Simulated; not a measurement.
# TaRu: the effect of functional

The system is TaRu.

```xyz
2
Lattice="3.1870 0.0000 0.0000 0.0000 3.1870 0.0000 0.0000 0.0000 3.1870" Properties=species:S:1:pos:R:3 pbc="T T T"
Ta    1.5935    1.5935    1.5935
Ru    0.0000    0.0000    0.0000
```

Alike in all runs:

- Program: an electronic-structure code
- Task: projected density of states
- Potentials or basis: built-in PAW
- k mesh: 5 × 5 × 5
- Occupations: fermi-dirac, width 0.05 eV
- Spin: no spin polarisation

| functional | cutoff | pressure (GPa) |
| --- | --- | --- |
| LDA | 420 eV (not typed: the program's choice for these potentials) | -16.6 |
| PBEsol | 420 eV (not typed: the program's choice for these potentials) | ? |
| r2SCAN | 500 eV (not typed: the program's choice for these potentials) | -8.0 |
| HSE06 | 420 eV (not typed: the program's choice for these potentials) | -10.1 |
| PBE0 | 420 eV (not typed: the program's choice for these potentials) | -9.6 |
| r2SCAN0 | 500 eV (not typed: the program's choice for these potentials) | -12.2 |

Problem. What does the run with functional PBEsol give?

Solution. Pressure -11.4 GPa.

Caveats: all runs use coarse meshes; the PAW data sets come from PBE, with cores solved anew for the run's functional, which leaves a small shift of forces and pressure; the thresholds are loose for stress (some runs).

Timing: 6 timed runs behind this (inputs of 2 atoms) took 1 to 22 s of wall time each (median 8.4 s), on 2 threads of AMD EPYC 7R43 (Zen 3). Launch command: `dft run input.yaml --threads 2 --pin off --max-ram 5632MiB --backend cpu --events-out ev --progress --plain --runs-dir out`. The hosts were shared with other jobs. The program was a development build.
